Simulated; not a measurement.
Set up this calculation, as the native input.

```yaml
Task: single point
Functional: PBE
Potentials_or_basis: built-in PAW
Cutoff: "420 eV (not typed: the program's choice for these potentials)"
k_mesh: 8 × 8 × 8
Occupations: fermi-dirac, width 0.05 eV
Spin: no spin polarisation
```

CuCl2:

```
CELL_PARAMETERS angstrom
-2.25486 2.25486 6.85990
2.25486 -2.25486 6.85990
2.25486 2.25486 -6.85990
ATOMIC_POSITIONS crystal
Cu 0.00000 0.00000 0.00000
Cl 0.00000 0.50000 0.50000
Cl 0.50000 0.00000 0.50000
```

Measurements of this composition are mostly on another form, of space group No. 12.

One way to write it, as run:

input.yaml

```yaml
crystal:
  lattice:
    - [-2.254859, 2.254859, 6.859903]
    - [2.254859, -2.254859, 6.859903]
    - [2.254859, 2.254859, -6.859903]
  atoms:
    - { symbol: Cu, position: [0.0, 0.0, 0.0] }
    - { symbol: Cl, position: [0.0, 0.5, 0.5] }
    - { symbol: Cl, position: [0.5, 0.0, 0.5] }
hamiltonian:
  xc: pbe
  pseudopotentials: { kind: paw }
kpoints:
  mp_grid: { grid: [8, 8, 8] }
scf:
  occupations: { method: fermi_dirac, width: 0.05 }
output:
  forces: true
  stress: true
  eigenvalues: true
  write_density: true
  write_potential: true
  elf: true
  volumetric_format: npy
```

Potentials or basis: built-in PAW.

Run with:

```bash
$ dft run input.yaml --threads 2 --pin off --max-ram 5120MiB --backend cpu --events-out ev --progress --plain --runs-dir out
```

It gave:

```json
{
  "Pressure": "0.3 GPa",
  "Band gap on the k mesh": "none (metal or under the smearing width)"
}
```

Caveat: an odd number of electrons without spin polarisation forces a metal; a magnetic or distorted state may lie lower; the run has no spin polarisation; semilocal functionals often make such compounds metallic where correlation or magnetic order opens a gap, which also shifts bond lengths.

It took 5.9 s on 2 threads of Arm Neoverse V2 (shared host), peak memory 0.54 GiB.
